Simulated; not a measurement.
Sn2Pt:

```xyz
3
Lattice="0.0000 3.2125 3.2125 3.2125 0.0000 3.2125 3.2125 3.2125 0.0000" Properties=species:S:1:pos:R:3 pbc="T T T"
Pt    0.0000    0.0000    0.0000
Sn    4.8187    4.8187    4.8187
Sn    1.6062    1.6062    1.6062
```

```yaml
Program: an electronic-structure code
Task: single point
Functional: PBEsol
Potentials_or_basis: all-electron LAPW, scalar-relativistic
Cutoff: 265 eV (chosen from the basis error)
Basis_error_allowed: 0.001 eV/atom
k_mesh: 7 × 7 × 7
Occupations: fermi-dirac, width 0.05 eV
Spin: no spin polarisation
```

On this cell: pressure 1.7 GPa; largest force zero by symmetry; band gap on the k mesh none (metal or under the smearing width).

The same run follows on a disturbed copy (atoms moved at random, drawn with an rms of 0.05 Å):

```
Pt Sn
1.0
     0.00000    3.21250    3.21250
     3.21250    0.00000    3.21250
     3.21250    3.21250    0.00000
Pt Sn
1 2
Direct
  0.00399 0.99779 0.99208
  0.74753 0.74484 0.75776
  0.24811 0.24053 0.26066
```

Question: What changes?

Answer: The energy (extrapolated to zero smearing) moves by +5.3 meV/atom; pressure 1.8 GPa; largest force 0.479 eV/Å; band gap on the k mesh none (metal or under the smearing width).

Forces in eV/Å, atoms in the order of the input:
```
Pt   0.295  0.263 -0.270
Sn  -0.151 -0.062  0.063
Sn  -0.144 -0.201  0.208
```

Stress tensor (GPa, compression positive):
```
 1.84  0.31 -0.30
 0.31  1.85 -0.04
-0.30 -0.04  1.85
```

Timing: of two timed runs behind this (PBEsol single point; inputs of 3 atoms), the shorter took 7.2 s of wall time and the longer 1.8 min, on 2 threads of Arm Neoverse V2. Launch command: `dft run input.yaml --threads 2 --pin off --max-ram 8192MiB --backend cpu --events-out ev --progress --plain --runs-dir out`. The hosts were shared with other jobs. The program was a development build.
